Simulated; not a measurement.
Property card for CuO

Level of theory: DFT PBE, scalar-relativistic, plane waves, PAW.

Plane waves to 420 eV, a k mesh through Γ of 14×14×8 on the computed 4-atom cell and Gaussian smearing (0.10 eV); no spin polarisation.

The structure is relaxed at this level of theory with its symmetry kept. This form isn't the usual stable structure of the compound.

Space group Cccm (No. 66). a = 4.164 Å, b = 4.176 Å, c = 5.151 Å, α = 90.00°, β = 90.00°, γ = 90.00°
```tsv
atom	site	symmetry	x	y	z
Cu	4f	..2/m	0.2500	0.2500	0.5000
O	4b	222	0.5000	0.0000	0.7500
```

```
Space group                                                       : Cccm (No. 66)
Volume per atom                                                   : 11.20 Å³
Formation energy from the elements' standard states (uncorrected) : -0.569 eV/atom
Kohn–Sham band gap                                                : none (metal)
Density of states at the Fermi level                              : 2.18 states/eV per cell
Löwdin character within 0.5 eV of the Fermi level                 : Cu 3d 51 %, O 2p 45 %
Bader charges (e)                                                 : Cu (2 in the cell) 0.97, O (2 in the cell) -0.97
```

Spin polarisation was left out, and a magnetic state may lie lower.

A ferromagnetic start lost its moments in a first run, so spin was left out; other magnetic orders weren't tried.

Cost: 1 run of about 1.9 core-minutes, on Arm Neoverse V1 (shared hosts).